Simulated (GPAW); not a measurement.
Write an ASE script for GPAW 26.7.0 that does the following.

| Property | Result |
| --- | --- |
| Task | relaxation of cell and atoms |
| Functional | PBEsol |
| Potentials or basis | PAW data sets generated in the run's folder for this functional |
| Cutoff | 600 eV |
| Basis | pw |
| k mesh | 11 × 11 × 11 |
| Occupations | fermi-dirac, width 0.05 eV |
| Spin | no spin polarisation |
| Target pressure | 20 GPa |
| Maxiter | 150 |
| Optimizer | BFGS |
| Fmax | 0.02 eV/Å |
| Max steps | 60 |
| Target pressure | 20 GPa |
| Convergence | density=1e-05 forces=0.0001 |

The system is Nb.

```
Nb
1.0
    -1.66395    1.66395    1.66395
     1.66395   -1.66395    1.66395
     1.66395    1.66395   -1.66395
Nb
1
Direct
  0.00000 0.00000 0.00000
```

These files were run (other wordings do the same):

run.py

```python
from ase import Atoms
from ase.filters import FrechetCellFilter
from ase.io import write
from ase.optimize import BFGS
from ase.units import GPa
from gpaw import GPAW, PW, setup_paths

setup_paths.insert(0, '.')

atoms = Atoms(['Nb'],
              cell=[[-1.66395, 1.66395, 1.66395],
                    [1.66395, -1.66395, 1.66395],
                    [1.66395, 1.66395, -1.66395]],
              scaled_positions=[[0.0, 0.0, 0.0]],
              pbc=True)

calc = GPAW(mode=PW(600),
            xc='PBEsol',
            kpts={'size': (11, 11, 11), 'gamma': True},
            occupations={'name': 'fermi-dirac', 'width': 0.05},
            nbands=15,
            convergence={'density': 1e-05, 'forces': 0.0001},
            maxiter=150,
            txt='gpaw.txt')
atoms.calc = calc
opt = BFGS(FrechetCellFilter(atoms, scalar_pressure=20 * GPa), trajectory='relax.traj', logfile='-')
done = opt.run(fmax=0.02, steps=60)
calc.write('gs.gpw')
write('result.traj', atoms)
print('Converged:', done)
print('Cell:', atoms.cell.cellpar().round(4))
print('Volume:', round(atoms.get_volume(), 4))
print(atoms.get_scaled_positions().round(5))
```

Potentials or basis: PAW data sets generated in the run's folder for this functional, pw.

Run with:

```sh
$ gpaw-setup -f PBEsol Nb
$ OMP_NUM_THREADS=1 python run.py
```

Results of the run:

```json
{"Relaxed volume": "15.89 Å³/atom", "Relaxed cell": "a = 2.743 Å, b = 2.743 Å, c = 2.743 Å, α = 109.47°, β = 109.47°, γ = 109.47°", "Space group after relaxing (to 0.05 Å)": "Im-3m (No. 229)", "Energy change on relaxing (the enthalpy is what falls)": "+72.0 meV/atom", "Ionic steps": "3", "Pressure after relaxing": "20.1 GPa", "Band gap on the k mesh": "none (metal or under the smearing width)"}
```

Caveat: the real-space grid changes only in steps as the cell moves.

Wall time 22 s on 1 thread of Arm Neoverse V2, on a shared host, peak memory 0.15 GiB.
